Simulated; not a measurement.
# AlAs with oxygen replacing As: do the settings matter for the field gradients?

Cell: a supercell of AlAs (zinc blende type, F-43m) built from an entry of the Crystallography Open Database (COD), with all atoms left at the host's positions.

```cif
data_Al27As26O
_symmetry_space_group_name_H-M 'F-43m'
_symmetry_Int_Tables_number 216
_cell_length_a 16.9824
_cell_length_b 16.9824
_cell_length_c 16.9824
_cell_angle_alpha 90.000
_cell_angle_beta 90.000
_cell_angle_gamma 90.000
loop_
_atom_site_label
_atom_site_type_symbol
_atom_site_symmetry_multiplicity
_atom_site_Wyckoff_symbol
_atom_site_fract_x
_atom_site_fract_y
_atom_site_fract_z
Al1 Al 16 e 0.4167 0.0833 0.4167
Al3 Al 24 g 0.7500 0.0833 0.7500
Al5 Al 48 h 0.7500 0.9167 0.5833
Al14 Al 4 d 0.7500 0.7500 0.7500
Al18 Al 16 e 0.0833 0.5833 0.9167
O O 4 a 0.5000 0.0000 0.5000
As29 As 48 h 0.6667 0.0000 0.6667
As32 As 16 e 0.8333 0.8333 0.6667
As36 As 16 e 0.1667 0.6667 0.8333
As42 As 24 f 0.0000 0.6667 0.0000
```

One atom of each set is listed; the run and its k-mesh use a cell of 54 atoms with edges of 12.01, 12.01, 12.01 Å.

Reference run. Method: Kohn–Sham DFT, PBE, plane waves and PAW, scalar-relativistic, 420 eV cutoff, Γ-centred 2×2×2 k-points, Fermi–Dirac smearing 0.01 eV, cell charge +1.

Q: The input is changed as follows: `scf.occupations`: {method: fermi_dirac, width: 0.01} → {method: methfessel_paxton, width: 5.0}; `scf.max_iter`: not typed → 50. What happens to V_zz (10²¹ V/m²) and η?

A: 

| site | V_zz reference | η reference | V_zz changed | η changed |
| --- | --- | --- | --- | --- |
| Al1 | 4.68 | 0.00 | 2.42 | 0.00 |
| Al3 | -0.28 | 0.64 | 0.019 | 0.14 |
| Al5 | -0.13 | 0.79 | <0.005 | – |
| Al18 | 0.029 | 0.00 | <0.005 | – |
| O | 0.00 | – | 0.00 | – |
| As29 | 3.80 | 0.20 | 0.52 | 0.13 |
| As32 | -0.61 | 0.00 | -0.005 | 0.00 |
| As36 | -0.69 | 0.00 | <0.005 | – |
| As42 | -0.24 | 0.22 | <0.005 | – |

The largest change of V_zz along a kept axis is on As29, from 3.80 to 0.52. In per cent, |V_zz| changes by -48 on Al, -99 to -86 on As (all sites that start above 0.5, bar those whose gradient vanishes or changes sign or whose main axis turns by over 40°). On As29 V_xx and V_yy change places (or their axes turn by over 50°), so the two values of η hide a larger change. On Al3 the largest principal value lies along another axis in the second run, so the two V_zz can't be compared directly. Other sites without a gradient aren't listed. SCF iterations: 9 and 10. New warnings: slots ram shed. The changed input holds a smearing of electronvolts, so its numbers aren't properties of the crystal.

On the reference run: The defect repeats with the cell of 54 atoms, so it feels its images: sites between two images don't show the values beside a lone defect, and zeros or small values of η there can come from the images' arrangement. A uniform background compensates the cell's charge. With a gap of 0.7 eV on this mesh, small gradients can still move by 0.1 × 10²¹ V/m² or more as the k-mesh gets denser. The neighbours have not yet relaxed around the defect (largest force 1.3 eV/Å), so a real crystal will differ.

Run times: of two timed runs behind this (inputs of 54 atoms), the shorter needed 38 s of wall time and the longer 1.9 min, on 4 threads of Arm Neoverse V2. Launch command: `dft run input.yaml --threads 4 --pin off --max-ram 8192MiB --backend cpu --events-out ev --progress --plain --runs-dir out`. The machines were shared with other jobs. The program was a development build.
